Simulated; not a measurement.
# WO3 (Pm-3m): reference runs

Aim: a first look at WO3 with PBE, on the cell as given and on a disturbed one.

All numbers are computed with an electronic-structure code; they aren't measurements. Logs are shortened: lines on timing, memory, paths and dates and some standing lists are left out, and cuts for length are marked.

**1. Starting point**

Symmetry: Pm-3m, No. 221, cubic system. The conventional cell has a = 3.806 Å, b = 3.806 Å, c = 3.806 Å, α = 90.00°, β = 90.00°, γ = 90.00°. W (site symmetry m-3m) is surrounded by 6 O at 1.90 Å. O (site symmetry 4/mmm) is surrounded by 2 W at 1.90 Å.

The cell comes from a database or a generator and needn't be the stable form of this composition.

**2. Single point, PBE**

input.yaml

```yaml
crystal:
  lattice:
    - [3.80620475, 0.0, 0.0]
    - [0.0, 3.80620475, 0.0]
    - [0.0, 0.0, 3.80620475]
  atoms:
    - { symbol: W, position: [0.0, 0.0, 0.0] }
    - { symbol: O, position: [0.5, 0.0, 0.0] }
    - { symbol: O, position: [0.0, 0.5, 0.0] }
    - { symbol: O, position: [0.0, 0.0, 0.5] }
hamiltonian:
  xc: pbe
  pseudopotentials: { kind: paw }
kpoints:
  mp_grid: { grid: [7, 7, 7] }
scf:
  occupations: { method: fermi_dirac, width: 0.05 }
output:
  forces: true
  stress: true
  eigenvalues: true
  write_density: true
  write_potential: true
  elf: true
  volumetric_format: npy
```

Potentials or basis: built-in PAW.

Started as:

```
$ dft run input.yaml --threads 2 --pin off --max-ram 5120MiB --backend cpu --events-out ev --progress --plain --runs-dir out
```

The program printed:

```text
Warning: RAYON_NUM_THREADS=2 ignored (pool sized by the plan → 2); use --threads N
Engine: dft, aarch64-unknown-linux-gnu
Pseudopotentials: kind: paw
Pseudopotential: W, paw, valence charge 14, recommended cutoff 420 eV (normal), W.paw
Pseudopotential: O, paw, valence charge 6, recommended cutoff 420 eV (normal), O.paw
Functional definition: PBE
  parameter kappa = 0.804
  parameter beta = 0.06672455060314922
  exchange = pbe_x(kappa = kappa, mu = beta*pi^2/3)
  correlation = pbe_c(beta = beta)
Crystal: 4 atoms, lattice volume = 55.141 Å³
Basis set: ecut = 420 eV, 1045 PW (Γ), exchange–correlation on 54×54×54 points (8 copies of the dense FFT grid, shifted against one another)
Bands: 20, of which v1, the nominal top of the filled ones, is band 16 counted from 1 (15 counted from 0)
Symmetry: 48 space group operations
Space group: Pm-3m (ITA 221), of the structure as read, at distance tolerance 3.8e-5 Å
k-points: 20 of 343
Non-local potential: W, projectors of the file, l = 0: 3, l = 1: 2, l = 2: 2, l = 3: 1
Non-local potential: O, projectors of the file, l = 0: 2, l = 1: 2, l = 2: 1
PAW form: soft (Blöchl's): semilocal exchange-correlation on the pseudo side does not see the compensation charge
PAW one-centre angular grid: W, 590 points (default); XC on 64 Gauss nodes
PAW one-centre angular grid: O, 110 points (default); XC on 64 Gauss nodes
Initial density: superposition of atomic densities (neutral atoms: chi_scale 0, normalization atom), corrected by the library's trained network
Initial wavefunctions: pseudopotential atomic-orbital guess
Functional: x = pbe(κ = 0.804, μ = 0.2195149727645171), c = pbe(β = 0.06672455060314922)
SCF iter   1: F=—  HF=-12088.253866 eV  |F-HF|=—  |Δ(HF+E_count)|=         —  Δρ=3.30e-3  dr2=1.28e-3  ethr=1.77e-3  ⟨swp⟩=6.0  Hψ=1982  notcnv=0
preconditioner: auto → Resta (q_TF=auto, 2.492 Å⁻¹)  ε∞=5.7  [insulator: Δε(μ)=0.726 eV  Ē_g=11.315 eV  σ=0.050 eV  W_gap=1.00  n_scr=18 (ndim 8)  ℏωp=24.5 eV  f_vac=0.201  D(μ)=0.00/eV (n_scr^D=0)  ε∞_Penn≈5.7]
SCF iter   2: F=—  HF=-12088.253945 eV  |F-HF|=—  |Δ(HF+E_count)|=   7.86e-5  Δρ=1.68e-3  dr2=3.16e-4  ethr=4.01e-6  ⟨swp⟩=2.0  Hψ=896  notcnv=0
SCF iter   3: F=—  HF=-12088.253885 eV  |F-HF|=—  |Δ(HF+E_count)|=   5.97e-5  Δρ=6.61e-4  dr2=1.87e-4  ethr=9.88e-7  ⟨swp⟩=2.0  Hψ=650  notcnv=0
SCF iter   4: F=—  HF=-12088.253846 eV  |F-HF|=—  |Δ(HF+E_count)|=   3.85e-5  Δρ=6.71e-5  dr2=1.40e-6  ethr=5.85e-7  ⟨swp⟩=2.7  Hψ=624  notcnv=0
SCF iter   5: F=—  HF=-12088.252801 eV  |F-HF|=—  |Δ(HF+E_count)|=   1.05e-3  Δρ=3.54e-5  dr2=3.52e-7  ethr=4.37e-9  ⟨swp⟩=2.8  Hψ=745  notcnv=0
SCF iter   6: F=-12088.252801 eV  HF=-12088.252801 eV  |F-HF|=9.05e-9  |Δ(HF+E_count)|=   2.56e-7  Δρ=9.18e-6  dr2=3.85e-8  ethr=3.13e-10  ⟨swp⟩=10.6  Hψ=2961  notcnv=0
SCF 1 converged in 6 iterations: F = -12088.252801 eV  dr2 = 3.85e-8
SCF converged after 6 iterations
Free energy (F): -12088.252801 eV
Harris-Foulkes:  -12088.252801 eV  (|F-HF|=9.05e-9)
Internal energy: -12088.252696 eV  (E = F + TS)
E sigma→0 (E₀):  -12088.252749 eV
Entropy (-TS):   -0.000105 eV (-0.026 meV/atom)
Fermi energy:    6.403029 eV
--- Per-component energies (eV) ---
  E_band       = -350.043391
  E_kinetic    = 970.616687
  E_local      = -2721.563699  (includes V_loc(G=0)·N_el)
  E_nonlocal   = 140.884300
  E_hartree    = 1003.771565
  E_xc         = -485.369565
  E_vxc        = -517.101010  (∫ρ·V_xc dr)
  E_paw        = -9035.551573  (= ΣΔE_a)
  E_vpaw       = -230.439874  (= ΣTr[D̂ρ^β])
  E_aug_tail   = 0.007425  (compensation charges beyond the density's cutoff)
  E_ewald      = -1961.047836
  E_smearing   = -0.000105  (= −TS)
  E_closure    = -0.000000  (closes the sum)
  Σ components = -12088.252801   (vs F -12088.252801, Δ=0.00e0)
--- Forces (eV/Å), atoms counted from 1 ---
  atom   1  W      0.00000000     0.00000000     0.00000000
  atom   2  O      0.00000000    -0.00000000    -0.00000000
  atom   3  O      0.00000000    -0.00000000     0.00000000
  atom   4  O      0.00000000     0.00000000    -0.00000000
  max |Σ_I F_I| component: 1.88e-29 eV/Å
--- Stress (GPa, compression-positive) ---
        3.783575       0.000000       0.000000
        0.000000       3.783575      -0.000000
        0.000000      -0.000000       3.783575
  P = ⅓ Tr σ = 3.7836 GPa (37.836 kbar)
--- Band table (eV; the first three rows and the last of 20) ---
  k-point 0: bands = ["-68.7008", "-32.9085", "-32.9085", "-32.9085", "-12.3550", "-11.5670", "-11.5670", "2.9972", "2.9972", "2.9972", "4.9111", "4.9111", "4.9111", "5.0445", "5.0445", "5.0445", "6.7247", "6.7247", "6.7247", "11.7077"]
  k-point 1: bands = ["-68.7008", "-32.9226", "-32.9079", "-32.9079", "-12.2617", "-11.5630", "-11.4178", "2.3249", "2.9619", "2.9619", "4.3190", "4.3190", "4.4670", "4.8532", "5.0044", "5.0044", "6.7349", "7.6375", "7.6375", "11.7101"]
  k-point 2: bands = ["-68.7007", "-32.9538", "-32.9064", "-32.9064", "-12.1313", "-11.5540", "-10.9405", "0.6248", "2.8052", "2.8052", "3.6596", "3.6596", "3.9165", "4.7291", "5.0103", "5.0103", "6.7578", "9.0528", "9.0528", "11.7155"]
  k-point 19: bands = ["-68.7002", "-32.9710", "-32.9709", "-32.9709", "-10.3964", "-10.3451", "-10.3451", "-0.8460", "-0.8460", "-0.2617", "0.8066", "0.8284", "0.8284", "5.9752", "5.9752", "6.0124", "11.3492", "11.4020", "11.4020", "15.4358"]
```

It took 1.2 s on 2 threads of Arm Neoverse V1, shared host; peak memory 0.3 GiB.

What came out:

```yaml
Free_energy: -12088.2528 eV
Pressure: 3.8 GPa
Band_gap_on_the_k_mesh: 0.71 eV, indirect (least direct gap 1.68 eV)
```

Levels at points of the mesh, in eV from the valence-band top:
| k point | band 14 | band 15 | band 16 | band 17 | band 18 | band 19 |
| --- | --- | --- | --- | --- | --- | --- |
| (0.00, 0.00, 0.00) | -0.97 | -0.97 | -0.97 | 0.71 | 0.71 | 0.71 |

Caveat: odd divisions of the mesh miss points on the zone boundary, where band edges often lie, so the gap on the mesh can be too wide; the pressure holds a Pulay correction of +0.6 GPa for the finite cutoff; spin-orbit coupling is left out, which moves the levels of the heavy elements. A k mesh can miss the band edges.

**3. Single point, PBE (atoms moved at random, drawn with an rms of 0.05 Å)**

input.yaml

```yaml
crystal:
  lattice:
    - [3.80620475, 0.0, 0.0]
    - [0.0, 3.80620475, 0.0]
    - [0.0, 0.0, 3.80620475]
  atoms:
    - { symbol: W, position: [0.010566, -0.006409, -0.005398] }
    - { symbol: O, position: [0.502245, -0.009075, 0.000265] }
    - { symbol: O, position: [0.000845, 0.490462, 0.007197] }
    - { symbol: O, position: [-0.003199, -0.009444, 0.51247] }
hamiltonian:
  xc: pbe
  pseudopotentials: { kind: paw }
kpoints:
  mp_grid: { grid: [7, 7, 7] }
scf:
  occupations: { method: fermi_dirac, width: 0.05 }
output:
  forces: true
  stress: true
  eigenvalues: true
```

Potentials or basis: built-in PAW.

Started as:

```
$ dft run input.yaml --threads 2 --pin off --max-ram 5120MiB --backend cpu --events-out ev --progress --plain --runs-dir out
```

The program printed:

```text
Warning: RAYON_NUM_THREADS=2 ignored (pool sized by the plan → 2); use --threads N
[... 9 set-up lines as earlier in the session ...]
Crystal: 4 atoms, lattice volume = 55.141 Å³
Basis set: ecut = 420 eV, 1045 PW (Γ), exchange–correlation on 54×54×54 points (8 copies of the dense FFT grid, shifted against one another)
Bands: 20, of which v1, the nominal top of the filled ones, is band 16 counted from 1 (15 counted from 0)
Symmetry: 1 space group operations
Space group: P1 (ITA 1), of the structure as read, at distance tolerance 3.8e-5 Å
k-points: 172 of 343 (time reversal used)
[... 8 set-up lines as earlier in the session ...]
SCF iter   1: F=—  HF=-12088.263275 eV  |F-HF|=—  |Δ(HF+E_count)|=         —  Δρ=3.19e-3  dr2=1.10e-3  ethr=1.77e-3  ⟨swp⟩=6.0  Hψ=17088  notcnv=0
preconditioner: auto → Resta (q_TF=auto, 2.492 Å⁻¹)  ε∞=5.6  [insulator: Δε(μ)=0.823 eV  Ē_g=11.362 eV  σ=0.050 eV  W_gap=1.00  n_scr=18 (ndim 8)  ℏωp=24.5 eV  f_vac=0.202  D(μ)=0.00/eV (n_scr^D=0)  ε∞_Penn≈5.6]
SCF iter   2: F=—  HF=-12088.263369 eV  |F-HF|=—  |Δ(HF+E_count)|=   9.33e-5  Δρ=1.64e-3  dr2=3.07e-4  ethr=3.45e-6  ⟨swp⟩=2.0  Hψ=7689  notcnv=0
SCF iter   3: F=—  HF=-12088.263336 eV  |F-HF|=—  |Δ(HF+E_count)|=   3.30e-5  Δρ=3.20e-4  dr2=4.64e-5  ethr=9.60e-7  ⟨swp⟩=2.2  Hψ=5251  notcnv=0
SCF iter   4: F=—  HF=-12088.262792 eV  |F-HF|=—  |Δ(HF+E_count)|=   5.43e-4  Δρ=8.12e-5  dr2=2.29e-6  ethr=1.45e-7  ⟨swp⟩=2.0  Hψ=5308  notcnv=0
SCF iter   5: F=—  HF=-12088.262793 eV  |F-HF|=—  |Δ(HF+E_count)|=   8.16e-7  Δρ=3.04e-5  dr2=3.59e-7  ethr=7.15e-9  ⟨swp⟩=2.3  Hψ=5403  notcnv=0
SCF iter   6: F=-12088.262794 eV  HF=-12088.262794 eV  |F-HF|=4.60e-8  |Δ(HF+E_count)|=   4.00e-7  Δρ=1.59e-5  dr2=8.28e-8  ethr=3.13e-10  ⟨swp⟩=6.2  Hψ=16444  notcnv=0
SCF 1 converged in 6 iterations: F = -12088.262794 eV  dr2 = 8.28e-8
SCF converged after 6 iterations
Free energy (F): -12088.262794 eV
Harris-Foulkes:  -12088.262794 eV  (|F-HF|=4.60e-8)
Internal energy: -12088.262771 eV  (E = F + TS)
E sigma→0 (E₀):  -12088.262782 eV
Entropy (-TS):   -0.000023 eV (-0.006 meV/atom)
Fermi energy:    6.477091 eV
--- Per-component energies (eV) ---
  E_band       = -349.910932
  E_kinetic    = 970.976674
  E_local      = -2724.957807  (includes V_loc(G=0)·N_el)
  E_nonlocal   = 141.054463
  E_hartree    = 1005.373010
  E_xc         = -485.446050
  E_vxc        = -517.199115  (∫ρ·V_xc dr)
  E_paw        = -9035.645077  (= ΣΔE_a)
  E_vpaw       = -230.545565  (= ΣTr[D̂ρ^β])
  E_aug_tail   = 0.007434  (compensation charges beyond the density's cutoff)
  E_ewald      = -1959.625419
  E_smearing   = -0.000023  (= −TS)
  E_closure    = -0.000000  (closes the sum)
  Σ components = -12088.262794   (vs F -12088.262794, Δ=0.00e0)
--- Forces (eV/Å), atoms counted from 1 ---
  atom   1  W      0.35211386     0.10939722    -0.32987623
  atom   2  O     -0.32368990    -0.03988259     0.37182842
  atom   3  O     -0.03762897    -0.03583712     0.29149156
  atom   4  O      0.00915585    -0.03365556    -0.33353529
  max |Σ_I F_I| component: 9.15e-5 eV/Å
--- Stress (GPa, compression-positive) ---
        4.339367       0.002321       0.018441
        0.002321       3.517983       0.024581
        0.018441       0.024581       5.839805
  P = ⅓ Tr σ = 4.5657 GPa (45.657 kbar)
--- Band table (eV; the first three rows and the last of 172) ---
  k-point 0: bands = ["-68.6562", "-32.8949", "-32.8716", "-32.8657", "-12.3534", "-11.5831", "-11.5447", "2.9936", "2.9984", "3.0057", "4.7357", "4.7516", "4.9066", "4.9225", "4.9553", "5.0155", "6.8289", "6.9615", "6.9949", "11.7651"]
  k-point 1: bands = ["-68.6561", "-32.9089", "-32.8711", "-32.8650", "-12.2539", "-11.5420", "-11.4407", "2.2956", "2.9505", "2.9632", "4.1744", "4.2178", "4.5060", "4.8558", "4.9431", "5.0100", "6.8455", "7.7512", "7.7661", "11.7675"]
  k-point 2: bands = ["-68.6560", "-32.9401", "-32.8696", "-32.8635", "-12.1151", "-11.5326", "-10.9778", "0.6043", "2.7529", "2.7780", "3.6406", "3.6477", "3.9393", "4.7315", "4.9535", "5.0169", "6.8688", "9.1021", "9.1245", "11.7719"]
  k-point 171: bands = ["-68.6559", "-32.9407", "-32.9043", "-32.8755", "-11.7947", "-11.3442", "-10.4014", "-0.7041", "1.8376", "1.9820", "2.5518", "2.6120", "3.5613", "4.5162", "4.9128", "5.1161", "8.2514", "10.2233", "10.3166", "13.3204"]
```

It took 9.1 s on 2 threads of Arm Neoverse V1, shared host; peak memory 0.45 GiB.

Results:

* Free energy: -12088.2628 eV
* Pressure: 4.6 GPa
* Largest force: 0.495 eV/Å
* Band gap on the k mesh: 0.82 eV, indirect (least direct gap 1.81 eV)

Forces on the atoms (eV/Å):
```
W    0.352  0.109 -0.330
O   -0.324 -0.040  0.372
O   -0.038 -0.036  0.291
O    0.009 -0.034 -0.334
```

Caveat: odd divisions of the mesh miss points on the zone boundary, where band edges often lie, so the gap on the mesh can be too wide; the pressure holds a Pulay correction of +0.6 GPa for the finite cutoff; spin-orbit coupling is left out, which moves the levels of the heavy elements.
